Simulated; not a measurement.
# LiNbO₂: field gradients at two levels of theory

Cell: a refined structure from the COD, its atoms then relaxed with PBE in this cell.

Space group P6_3/mmc (No. 194); a = 2.9210, c = 10.4590 Å, γ = 120.00°.

| site | Wyckoff | site symmetry | x | y | z |
| --- | --- | --- | --- | --- | --- |
| Li | 2a | -3m. | 0.0000 | 0.0000 | 0.0000 |
| Nb | 2d | -6m2 | 0.3333 | 0.6667 | 0.7500 |
| O | 4f | 3m. | 0.3333 | 0.6667 | 0.1233 |

One atom of each set is listed.

First run. All values are calculated (DFT, PBE, plane waves and PAW, scalar-relativistic, collinear spin, 420 eV cutoff, Γ-centred 12×12×3 k-points, Fermi–Dirac smearing 0.02 eV), not measured. Start moments as typed (μB): 2 on each Nb, none on the rest.

```json
{"site": "Li", "V_zz (10²¹ V/m²)": "0.024", "η": "0.00"}
{"site": "Nb", "V_zz (10²¹ V/m²)": "4.26", "η": "0.00"}
{"site": "O", "V_zz (10²¹ V/m²)": "-1.80", "η": "0.00"}
```

Second run. The same atoms and settings, except that the functional is PBEsol.

(1) What does the second run give?

Results:

(1) 

```tsv
site	V_zz	η	change of V_zz
Li	0.022	0.00	0.00
Nb	4.33	0.00	+0.07
O	-1.83	0.00	-0.03
```

The largest change of V_zz is on Nb, from 4.26 to 4.33. In per cent, |V_zz| changes by +1 on Nb, +2 on O (all sites that start above 0.5).

Without spin–orbit coupling (the program notes it for Nb) the gradients can shift by some per cent, and by up to a factor of two, as the program warns. The start moments die out, and the run ends without spin.
For the second run: At this cell the PBEsol pressure is -6 GPa, so with PBEsol the cell would shrink if it were relaxed. The largest force is 0.3 eV/Å, so the atoms aren't at the calculated equilibrium and relaxing them would move these values.

Run times: of two timed runs behind this (inputs of 8 atoms), the shorter took 12 s of wall time and the longer 24 s, on one thread of Intel Xeon Platinum 8488C (Sapphire Rapids). Launch command: `dft run input.yaml --threads 1 --pin off --max-ram 3072MiB --backend cpu --events-out ev --progress --plain --runs-dir out`. The hosts were shared, so the times are rough. The program was a development build.
